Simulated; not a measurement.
## Random displacements in GaAs

Theory: DFT r2SCAN, scalar-relativistic, plane waves, PAW. Cutoff 500 eV, Γ-centred 6×6×6 k-points, Gaussian smearing of 0.05 eV. No spin polarisation. Energies are free energies at this smearing, counted from the undisturbed cell; pressure is positive in compression.

The undisturbed cell (as given, not relaxed at this level):

```
CELL_PARAMETERS angstrom
5.65370 0.00000 0.00000
0.00000 -5.65370 0.00000
0.00000 0.00000 -5.65370
ATOMIC_POSITIONS crystal
Ga 0.00000 0.50000 0.50000
Ga 0.50000 0.00000 0.50000
Ga 0.50000 0.50000 0.00000
Ga 0.00000 0.00000 0.00000
As 0.75000 0.75000 0.75000
As 0.25000 0.25000 0.75000
As 0.25000 0.75000 0.25000
As 0.75000 0.25000 0.25000
```

The atoms are displaced (Å, in the unstrained cell):

```
atom ux uy uz
 Ga1   0.077  -0.140  -0.211
 Ga2   0.153   0.445   0.181
 Ga3   0.179   0.204  -0.475
 Ga4  -0.310  -0.287   0.339
 As5  -0.140  -0.041   0.244
 As6   0.146  -0.071  -0.061
 As7   0.108  -0.004   0.014
 As8  -0.213  -0.106  -0.031
```

Strain (Voigt, engineering shear): (0.0940, -0.0211, -0.0339, -0.0570, -0.0309, 0.0138).

What are the energy change, the stress and the forces?

ΔE = 750.3 meV/atom; stress (xx, yy, zz, yz, xz, xy; compression positive) (5.47, 10.52, 10.80, -4.63, -10.36, 9.19) GPa.
```
atom Fx (eV/Å) Fy Fz
 Ga1       1.25   0.75   0.84
 Ga2      -2.42  -4.25   1.54
 Ga3      -8.66  -7.44   7.59
 Ga4       1.13  -0.36  -0.15
 As5       2.92   2.29  -4.68
 As6      -0.77   0.64   0.12
 As7      -2.52   0.66   1.42
 As8       9.07   7.72  -6.68
```

Cost: 1 run of about 3.1 core-minutes, on Intel Xeon Processor @ 2.70GHz (shared hosts).